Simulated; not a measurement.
**Field gradients of ZnH4Br2O2 from run to run**

Cell of run 1: a Materials Project structure (computed, not necessarily an observed phase), taken as it stands.

Space group Immm (No. 71); a = 8.1719, b = 10.1984, c = 10.7112 Å.

| site | Wyckoff | site symmetry | x | y | z |
| --- | --- | --- | --- | --- | --- |
| Zn1 | 4j | mm2 | 0.5000 | 0.0000 | 0.3444 |
| Zn3 | 2a | mmm | 0.0000 | 0.0000 | 0.0000 |
| H4 | 16o | 1 | 0.2496 | 0.1630 | 0.9274 |
| H12 | 8l | m.. | 0.0000 | 0.0797 | 0.7501 |
| Br16 | 4f | 2mm | 0.2255 | 0.5000 | 0.0000 |
| Br18 | 8l | m.. | 0.5000 | 0.8109 | 0.2066 |
| O22 | 8n | ..m | 0.1771 | 0.1529 | 0.0000 |
| O26 | 4i | mm2 | 0.0000 | 0.0000 | 0.8017 |

One atom of each set is listed; the run and its k-mesh use a cell of 27 atoms with edges of 8.45, 8.45, 8.45 Å.

All runs are DFT with the program (plane waves and PAW, scalar-relativistic unless spin–orbit coupling is named, Γ-centred meshes, Fermi–Dirac smearing where given) in this cell.

Run 1: PBE, atoms as given; 420 eV, 3×3×3 k-points, smearing 0.02 eV.
Run 2: r2SCAN, atoms as given; 500 eV, 3×3×3 k-points, smearing 0.02 eV.
Run 3: PBE, atoms as given; 300 eV, 3×3×3 k-points, smearing 0.02 eV; this cutoff lies below the one recommended for these PAW files.

| run | Br16 V_zz (η) | Br18 V_zz (η) | O26 V_zz (η) |
| --- | --- | --- | --- |
| 1 | -27.9 (0.16) | 25.1 (0.17) | -16.27 (0.61) |
| 2 | -26.3 (0.18) | 23.8 (0.18) | -16.45 (0.63) |
| 3 | ? | ? | ? |

V_zz in 10²¹ V/m²; 3 of the 8 sets of like atoms are followed.

(1) Estimate the row of run 3.

Answers

(1) Br16: -27.7 (0.16); Br18: 25.0 (0.17); O26: -15.60 (0.62). It lies nearest to run 1, from whose tensors on these sites it differs by 0.67 at most (largest principal value of the difference, on O26). Taken one at a time, the functional (r2SCAN with its higher cutoff) moves the tensors on these sites by up to 1.59 (largest principal value of the change, on Br16), the cutoff by 0.67 (O26).

In run 2 the atoms aren't at the calculated equilibrium (largest force 0.57 eV/Å).

Cost: 3 timed runs behind this (inputs of 27 atoms) took 27 to 84 s of wall time each, on one thread of Arm Neoverse V1. Launch command: `dft run input.yaml --threads 1 --pin off --max-ram 2560MiB --backend cpu --events-out ev --progress --plain --runs-dir out`. The hosts were shared, and the program was a development build.
